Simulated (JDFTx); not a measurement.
**SnS2 (Berndtite-2T): single point with PBEsol**

SnS2 (Berndtite-2T):

```
CELL_PARAMETERS angstrom
3.63900 0.00000 0.00000
-1.81950 3.15147 0.00000
0.00000 0.00000 5.86800
ATOMIC_POSITIONS crystal
Sn 0.00000 0.00000 0.00000
S 0.66667 0.33333 0.75000
S 0.33333 0.66667 0.25000
```

| Property | Result |
| --- | --- |
| Program | JDFTx 1.7.0 (patched build) |
| Task | single point |
| Functional | PBEsol |
| Potentials or basis | PseudoDojo-SR-PBEsol-0.4.1-standard with smoothed tails |
| Cutoff | 980 eV |
| Density cutoff | 7837 eV |
| k mesh | 8 × 8 × 5 |
| Occupations | fermi-dirac, width 0.05 eV |
| Spin | no spin polarisation |

```yaml
Pressure: 1.5 GPa
Largest_force: 0.140 eV/Å
Band_gap_on_the_k_mesh: 1.35 eV, indirect (least direct gap 1.85 eV)
Loewdin_charges: Sn +0.74; S -0.30 e
```

Forces on the atoms (eV/Å):
```
Sn   0.000  0.000  0.000
S    0.000  0.000 -0.140
S    0.000  0.000  0.140
```

Stress tensor (GPa, compression positive):
```
1.42 0.00 0.00
0.00 1.42 0.00
0.00 0.00 1.52
```

Levels at points of the mesh, in eV from the valence-band top:
| k point | band 11 | band 12 | band 13 | band 14 | band 15 | band 16 |
| --- | --- | --- | --- | --- | --- | --- |
| (0.00, 0.00, 0.00) | -0.40 | -0.40 | 0.00 | 1.85 | 3.51 | 5.33 |
| (0.00, 0.50, 0.00) | -2.62 | -1.10 | -0.32 | 1.62 | 4.34 | 5.76 |

Wall time 3.1 min on 1 thread of Arm Neoverse V2, with other jobs on the host, peak memory 0.27 GiB.

Caveat: spin-orbit coupling is left out, which moves the levels of the heavy elements; an odd mesh through Γ misses points on the zone boundary, where band edges often lie; this functional lacks dispersion, which binds the layers, so the pressure and a relaxed spacing across them are unreliable.
